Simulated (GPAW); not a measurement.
Write an ASE script for GPAW 26.7.0 that does the following.

| Quantity | Value |
| --- | --- |
| Task | electron localisation function |
| Functional | PBE |
| Potentials or basis | GPAW PAW data sets (gpaw-data 1.2.1) |
| Cutoff | 600 eV |
| Basis | pw |
| k mesh | 9 × 9 × 8 |
| Occupations | methfessel-paxton, width 0.2 eV |
| Spin | no spin polarisation |
| Smearing order | 1 |
| Maxiter | 150 |

The structure of TiRh lies in POSCAR:

```
TiRh
1.0
    2.9060954100      0.0000000000      0.0000000000
    0.0000000000      2.9060954100      0.0000000000
    0.0000000000      0.0000000000      3.2581725700
Rh Ti
1 1
Direct
    0.0000000000      0.0000000000      0.0000000000
    0.5000000000      0.5000000000      0.5000000000
```

The cell isn't the ideal one: volume scaled by 0.92.

One way to write it, as run:

run.py

```python
from ase.dft.bandgap import bandgap
from ase.io import read, write
from ase.units import Bohr, GPa
from gpaw import GPAW, PW
from gpaw.elf import elf_from_dft_calculation

atoms = read('POSCAR')

calc = GPAW(mode=PW(600),
            xc='PBE',
            kpts={'size': (9, 9, 8), 'gamma': True},
            occupations={'name': 'methfessel-paxton', 'width': 0.2, 'order': 1},
            nbands=26,
            convergence={'density': 1e-05, 'energy': 1e-05},
            maxiter=150,
            txt='gpaw.txt')
atoms.calc = calc
energy = atoms.get_potential_energy()
forces = atoms.get_forces()
stress = atoms.get_stress()
calc.write('gs.gpw')
write('result.traj', atoms)
print(f'Energy: {energy:.6f} eV')
print('Forces (eV/A):')
print(forces.round(4))
print('Stress (GPa):', (stress / GPa).round(3))
print('Fermi level:', round(calc.get_fermi_level(), 4), 'eV')
print(f'Gap: {bandgap(calc)[0]:.4f} eV, direct: {bandgap(calc, direct=True)[0]:.4f} eV')

# fields on the real-space grid
write('density.cube', atoms, data=calc.get_pseudo_density() * Bohr**3)
write('potential.cube', atoms, data=calc.get_electrostatic_potential())
write('elf.cube', atoms, data=elf_from_dft_calculation(calc).data)
```

Potentials or basis: GPAW PAW data sets (gpaw-data 1.2.1), pw.

Run with:

```bash
$ OMP_NUM_THREADS=1 python run.py
```

Results of the run:

The pressure is 20.7 GPa and the band gap on the k mesh is none (metal or under the smearing width).

Caveat: this smearing can pin the Fermi level at a band edge; so large a pressure means that the cell lies far from this level's equilibrium, or that cutoff or potentials fall short.

Wall time 35 s on 1 thread of Arm Neoverse V2, with other jobs on the host, peak memory 0.17 GiB.
